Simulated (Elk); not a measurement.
Runs of Elk 11.2.3 (patched build) on LiH. The structure is cubic, space group Fm-3m (No. 225). The conventional cell has a = 4.074 Å, b = 4.074 Å, c = 4.074 Å, α = 90.00°, β = 90.00°, γ = 90.00°. Around Li (site symmetry m-3m) lie 6 H at 2.04 Å. H (site symmetry m-3m) is surrounded by 6 Li at 2.04 Å. 

| task | level | potentials or basis | band path | tasks | gmaxvr | lmaxapw | epspot | rgkmax | gap on the mesh (eV) |
| --- | --- | --- | --- | --- | --- | --- | --- | --- | --- |
| band structure | PBEsol | APW+lo | G-X-W-K-G-L-U-W-L-K | [0, 21] | 14 | 9 | 1e-06 | 8 | (a) |
| band structure | TB-mBJ | APW+lo | G-X-W-K-G-L-U-W-L-K | [0, 21] | 14 | 9 | - | 8 | 5.22 |
| band structure | PBE | APW+lo | G-X-W-K-G-L-U-W-L-K | [0, 21] | 14 | 9 | 1e-06 | 8 | 3.20 |
| single point | PBE | APW+lo converged | - | [0, 33, 43, 53] | 20 | 10 | 1e-06 | 10 | 3.20 |

Alike in all rows: no spin polarisation; cell as given; k mesh 11 × 11 × 11; smearing fermi-dirac 0.05 eV.

Problem. Estimate the missing entries.

Solution. (a) 2.97.

Caveats: the mesh misses the band edges, which the band path finds closer together (some runs); this is a model potential without an energy functional, so only levels have meaning (some runs); an odd mesh through Γ misses points on the zone boundary, where band edges often lie (some runs).

Not every run made on this cell is shown here.

Wall times with 2 atoms in the input: PBEsol band structure, 12 s on 2 threads; PBE band structure, 12 s on 2 threads; TB-mBJ band structure, 17 s on 2 threads; PBE single point, 45 s on 4 threads. They ran on Arm Neoverse V1 or Arm Neoverse V2. Launch command of the longest: `OMP_NUM_THREADS=4 elk`. The times give a sense of scale, and aren't a controlled comparison. The hosts were shared with other jobs, which can slow a run.
